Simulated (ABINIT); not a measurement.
# AgI (Iodargyrite) (P6_3mc) in ABINIT: reference runs

Aim: a first look at AgI (Iodargyrite) with PBE, on the cell as given and on a disturbed one.

Program: ABINIT 10.8.3 (patched build). These are calculated values, not measurements. Logs are shortened: lines on timing, memory, paths and dates and some standing lists are left out, and cuts for length are marked. The log counts tension as positive stress, the text compression.

**1. The structure**

The structure is hexagonal, space group P6_3mc (No. 186). The conventional cell has a = 4.590 Å, b = 4.590 Å, c = 7.520 Å, α = 90.00°, β = 90.00°, γ = 120.00°. I (site symmetry 3m) has 4 Ag at 2.78 to 2.82 Å as nearest neighbours. Around Ag (site symmetry 3m) lie 4 I at 2.78 to 2.82 Å.

**2. Single point, PBE**

run.abi reads:

```
# Pseudopotentials
pp_dirpath "./"
pseudos "I.GGA_PBE-JTH.xml, Ag.GGA_PBE-JTH.xml"

# Structure
acell 3*1.0
rprim
     8.6738429120     0.0000000000     0.0000000000
    -4.3369214560     7.5117683103     0.0000000000
     0.0000000000     0.0000000000    14.2107404572
ntypat 2
znucl 53 47
natom 4
typat 1 1 2 2
xred
     0.3333333333     0.6666666667     0.5000000000
     0.6666666667     0.3333333333     0.0000000000
     0.3333333333     0.6666666667     0.1300000000
     0.6666666667     0.3333333333     0.6300000000

# Plane-wave basis
ecut 17.0
pawecutdg 34.0

# k points
kptopt 1
ngkpt 7 7 4
nshiftk 1
shiftk 0.0 0.0 0.0

# Exchange and correlation
ixc 11

# Bands and occupations
nband 22
occopt 3
tsmear 0.00183747

# SCF cycle
nstep 100
tolvrs 1.0e-9

# Output
iomode 3
prtwf 0
prtden 0
prteig 0
prtebands 0
enunit 2
```

Potentials or basis: JTH PAW PBE v2.0.

Run with:

```sh
> abinit run.abi > log 2>&1
```

run.abo:

```text
.Version 10.8.3 of ABINIT
 Symmetries : space group P6_3 m c (#186); Bravais hP (primitive hexag.)
================================================================================
 Values of the parameters that define the memory need of the present run
     intxc =       0    ionmov =       0      iscf =      17    lmnmax =      18
     lnmax =       6     mgfft =      54  mpssoang =       3    mqgrid =    3731
     natom =       4  nloc_mem =       2    nspden =       1   nspinor =       1
    nsppol =       1      nsym =      12    n1xccc =       1    ntypat =       2
    occopt =       3   xclevel =       2
       mpw =        3116          nfft =       69984          nkpt =          24
 PAW method is used; the additional fine FFT grid is defined by:
   mgfftf=        80    nfftf =    184320
================================================================================
================================================================================

--------------------------------------------------------------------------------
------------- Echo of variables that govern the present computation ------------
--------------------------------------------------------------------------------
 -outvars: echo values of preprocessed input variables --------
            acell      1.0000000000E+00  1.0000000000E+00  1.0000000000E+00 Bohr
              amu      1.26904470E+02  1.07868200E+02
             ecut      1.70000000E+01 Hartree
           enunit           2
              ixc          11
         kptrlatt        7    0    0      0    7    0      0    0    4
          kptrlen      5.68429618E+01
            natom           4
            nband          22
            ngfft          36      36      54
          ngfftdg          48      48      80
             nkpt          24
            nstep         100
             nsym          12
           ntypat           2
           occopt           3
        pawecutdg      3.40000000E+01 Hartree
         pawxcdev           0
           prtden           0
        prtebands           0
           prteig           0
            prtwf           0
            rprim      8.6738429120E+00  0.0000000000E+00  0.0000000000E+00
                      -4.3369214560E+00  7.5117683103E+00  0.0000000000E+00
                       0.0000000000E+00  0.0000000000E+00  1.4210740457E+01
          spgroup         186
           tolvrs      1.00000000E-09
           tsmear      1.83747000E-03 Hartree
            typat      1  1  2  2
           useylm           1
           xangst     -3.9826791373E-16  2.6500377338E+00  3.7599999975E+00
                       2.2949999984E+00  1.3250188669E+00  0.0000000000E+00
                      -3.9826791373E-16  2.6500377338E+00  9.7759999934E-01
                       2.2949999984E+00  1.3250188669E+00  4.7375999968E+00
            xcart     -7.5261728168E-16  5.0078455402E+00  7.1053702286E+00
                       4.3369214560E+00  2.5039227701E+00  0.0000000000E+00
                      -7.5261728168E-16  5.0078455402E+00  1.8473962594E+00
                       4.3369214560E+00  2.5039227701E+00  8.9527664880E+00
             xred      3.3333333333E-01  6.6666666667E-01  5.0000000000E-01
[... 171 lines left out ...]
  -0.09798   -0.09798   -0.04715    0.00119    0.11574    0.11577
      occupation numbers for kpt#   1
   2.00000    2.00000    2.00000    2.00000    2.00000    2.00000    2.00000    2.00000
   2.00000    2.00000    2.00000    2.00000    2.00000    2.00000    2.00000    2.00000
   2.00000    2.00000    0.00000    0.00000    0.00000    0.00000
 prteigrs : prtvol=0 or 1, do not print more k-points.

 Fermi (or HOMO) energy (eV) =  -1.94147   Average Vxc (eV)=  -8.48694
 Eigenvalues (   eV  ) for nkpt=  24  k points:
 kpt#   1, nband= 22, wtk=  0.00510, kpt=  0.0000  0.0000  0.0000 (reduced coord)
 -15.47041  -15.17708   -6.89033   -6.83212   -6.81270   -6.81270   -6.65177   -6.65177
  -5.75617   -5.75617   -5.66090   -5.66090   -5.57577   -3.41118   -3.41118   -2.70058
  -2.66625   -2.66625   -1.28295    0.03240    3.14942    3.15019
 prteigrs : prtvol=0 or 1, do not print more k-points.

--- !EnergyTerms
iteration_state     : {dtset: 1, }
comment             : Components of total free energy in Hartree
kinetic             :  2.72721690325052E+01
hartree             :  2.84823237136437E+01
xc                  : -3.29091152234427E+01
Ewald energy        : -7.34350827513521E+01
psp_core            :  9.60913581881628E+00
local_psp           : -6.70945614728300E+01
PAW spherical_terms :  8.26752810021901E+00
internal            : -9.98076027824405E+01
'-kT*entropy'       : -1.09658425448147E-09
total_energy        : -9.98076027835371E+01
total_energy_eV     : -2.71590322962828E+03
...

--- !EnergyTermsDC
iteration_state     : {dtset: 1, }
comment             : '"Double-counting" decomposition of free energy'
band_energy         : -8.72112788885414E+00
Ewald energy        : -7.34350827513521E+01
psp_core            :  9.60913581881628E+00
xc_dc               : -4.62130340895616E+01
PAW spherical_terms :  1.89524997734715E+01
internal            : -9.98076091374800E+01
'-kT*entropy'       : -1.09658425448147E-09
total_energy_dc     : -9.98076091385766E+01
total_energy_dc_eV  : -2.71590340255771E+03
...

--- !EnergyTermsWithPAWCore
iteration_state     : {dtset: 1, }
comment             : 'Components of total free energy, including PAW core contributions'
Total energy        : -2.48652096679048E+04
Total energy DC     : -2.48652096742598E+04
Total energy (eV)   : -6.76616824360657E+05
Total energy DC (eV): -6.76616824533587E+05
...

 Cartesian components of stress tensor (hartree/bohr^3)
  sigma(1 1)= -6.38388879E-05  sigma(3 2)=  0.00000000E+00
  sigma(2 2)= -6.38388881E-05  sigma(3 1)=  0.00000000E+00
  sigma(3 3)= -8.69239485E-05  sigma(2 1)=  0.00000000E+00

-Cartesian components of stress tensor (GPa)         [Pressure=  2.1046E+00 GPa]
- sigma(1 1)= -1.87820493E+00  sigma(3 2)=  0.00000000E+00
- sigma(2 2)= -1.87820493E+00  sigma(3 1)=  0.00000000E+00
- sigma(3 3)= -2.55739086E+00  sigma(2 1)=  0.00000000E+00

== END DATASET(S) ==============================================================
================================================================================

 -outvars: echo values of variables after computation  --------
            acell      1.0000000000E+00  1.0000000000E+00  1.0000000000E+00 Bohr
           etotal     -9.9807609139E+01
            fcart     -0.0000000000E+00 -0.0000000000E+00  1.7268977590E-03
                      -0.0000000000E+00 -0.0000000000E+00  1.7268977590E-03
                      -0.0000000000E+00 -0.0000000000E+00 -1.7268977590E-03
                      -0.0000000000E+00 -0.0000000000E+00 -1.7268977590E-03
            rprim      8.6738429120E+00  0.0000000000E+00  0.0000000000E+00
                      -4.3369214560E+00  7.5117683103E+00  0.0000000000E+00
                       0.0000000000E+00  0.0000000000E+00  1.4210740457E+01
           strten     -6.3838887888E-05 -6.3838888087E-05 -8.6923948476E-05
                       0.0000000000E+00  0.0000000000E+00  0.0000000000E+00
           xangst     -3.9826791373E-16  2.6500377338E+00  3.7599999975E+00
                       2.2949999984E+00  1.3250188669E+00  0.0000000000E+00
                      -3.9826791373E-16  2.6500377338E+00  9.7759999934E-01
                       2.2949999984E+00  1.3250188669E+00  4.7375999968E+00
             xred      3.3333333333E-01  6.6666666667E-01  5.0000000000E-01
                       6.6666666667E-01  3.3333333333E-01  0.0000000000E+00
                       3.3333333333E-01  6.6666666667E-01  1.3000000000E-01
                       6.6666666667E-01  3.3333333333E-01  6.3000000000E-01
 Calculation completed.
```

Run time: 62 s. Hardware: 1 thread of Arm Neoverse V1, shared host; peak memory 0.18 GiB.

What came out:

```
Free energy                                           : -2715.9034 eV
Pressure                                              : 2.1 GPa
Largest force                                         : 0.089 eV/Å
Band gap on the k mesh                                : 1.38 eV, direct
Valence electrons inside the program's atomic spheres : I 3.98; Ag 9.75
```

Forces on the atoms (eV/Å):
```
I    0.000  0.000  0.089
I    0.000  0.000  0.089
Ag   0.000  0.000 -0.089
Ag   0.000  0.000 -0.089
```

Stress tensor (GPa, compression positive):
```
1.88 0.00 0.00
0.00 1.88 0.00
0.00 0.00 2.56
```

Caveat: spin-orbit coupling is left out, which moves the levels of the heavy elements.

**3. Single point, PBE (atoms moved at random, drawn with an rms of 0.05 Å)**

run.abi reads:

```
# Pseudopotentials
pp_dirpath "./"
pseudos "I.GGA_PBE-JTH.xml, Ag.GGA_PBE-JTH.xml"

# Structure
acell 8.673842912 8.6738429121 14.2107404572
rprim
     1.0000000000     0.0000000000     0.0000000000
    -0.5000000000     0.8660254038     0.0000000000
     0.0000000000     0.0000000000     1.0000000000
ntypat 2
znucl 53 47
natom 4
typat 1 1 2 2
xred
     0.3471290000     0.6715370000     0.4969410000
     0.6666270000     0.3335060000     0.0005400000
     0.3312160000     0.6698200000     0.1282810000
     0.6665010000     0.3286790000     0.6281660000
chkprim 0
chksymtnons 0
tolsym 1.0e-6

# Plane-wave basis
ecut 17.0
pawecutdg 34.0

# k points
kptopt 1
ngkpt 7 7 4
nshiftk 1
shiftk 0.0 0.0 0.0

# Exchange and correlation
ixc 11

# Bands and occupations
nband 22
occopt 3
tsmear 0.05 eV

# SCF cycle
nstep 100
tolvrs 1.0e-9

# Output
iomode 3
prtwf 0
prteig 0
prtebands 0
prtden 1
prtvha 1
prtvclmb 1
prtpot 1
```

Potentials or basis: JTH PAW PBE v2.0.

Run with:

```sh
> abinit run.abi > log 2>&1
```

Run time: 4.4 min. Hardware: 1 thread of Arm Neoverse V1, shared host; peak memory 0.34 GiB.

Results (log left out):

```yaml
Free_energy: -2715.8982 eV
Pressure: 2.1 GPa
Largest_force: 0.214 eV/Å
Band_gap_on_the_k_mesh: 1.37 eV, direct
Valence_electrons_inside_the_program's_atomic_spheres: I 3.98, 3.99; Ag 9.75, 9.74
```

Forces on the atoms (eV/Å):
```
I   -0.103 -0.102  0.159
I   -0.023  0.042 -0.013
Ag   0.029 -0.030 -0.108
Ag   0.097  0.090 -0.037
```

Stress tensor (GPa, compression positive):
```
 1.70 -0.15  0.18
-0.15  2.17  0.08
 0.18  0.08  2.51
```

Levels at points of the mesh, in eV from the valence-band top:
| k point | band 15 | band 16 | band 17 | band 18 | band 19 | band 20 | band 21 | band 22 |
| --- | --- | --- | --- | --- | --- | --- | --- | --- |
| (0.00, 0.00, 0.00) | -0.74 | -0.05 | -0.02 | 0.00 | 1.37 | 2.68 | 5.78 | 5.83 |
| (0.00, 0.00, 0.50) | -0.43 | -0.41 | -0.38 | -0.36 | 2.67 | 2.69 | 5.61 | 5.75 |

Caveat: spin-orbit coupling is left out, which moves the levels of the heavy elements.
